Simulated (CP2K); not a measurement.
## TiPd under changes of volume

One of the cells (16.079 Å³/atom); the others are scaled copies at fixed shape and fractional positions:

```xyz
2
Lattice="3.1800 0.0000 0.0000 0.0000 3.1800 0.0000 0.0000 0.0000 3.1800" Properties=species:S:1:pos:R:3 pbc="T T T"
Pd    0.0000    0.0000    0.0000
Ti    1.5900    1.5900    1.5900
```

- Program: CP2K 2026.2
- Functional: PBE
- Potentials or basis: POTENTIAL_UZH Pd GTH-PBE-q18, Ti GTH-PBE-q12; TZVP-MOLOPT-PBE-GTH basis
- Density cutoff: 6803 eV
- k mesh: 8 × 8 × 8
- Occupations: fermi-dirac, width 0.05 eV
- Spin: no spin polarisation

| volume (Å³/atom) | energy over the lowest point (meV/atom) | pressure (GPa) |
| --- | --- | --- |
| 15.114 | 32.73 | 11.2 |
| 15.436 | 14.41 | 7.2 |
| 15.757 | 3.76 | 3.5 |
| 16.079 | 0.00 | 0.3 |
| 16.400 | 2.39 | -2.6 |
| 16.722 | ? | ? |
| 17.043 | 23.12 | -7.5 |

Q: What does the run at 16.722 Å³/atom give?

A: Energy over the lowest point 10.30 meV/atom; pressure -5.2 GPa.

Worked out: A Birch-Murnaghan fit of order 3 (a polynomial in V^(-2/3)) to the other rows has its minimum at 16.11 Å³/atom with B0 = V·E''(V) = 152 GPa and B' = 4.5. It gives 10.30 meV/atom at 16.722 Å³/atom, against the run's 10.30, and -dE/dV = -5.2 GPa, against -5.2.

Energies are extrapolated to zero smearing.

Caveats: the basis of atomic orbitals isn't converged, which shifts pressures, moduli and gaps.

Time and hardware: 7 timed runs behind this (PBE single point; inputs of 2 atoms) took 57 to 77 s of wall time each (median 71 s), on one thread of Arm Neoverse V2. Launch command: `OMP_NUM_THREADS=1 cp2k.psmp -i tipd_eos.inp -o tipd_eos.out`. The hosts were shared with other jobs.
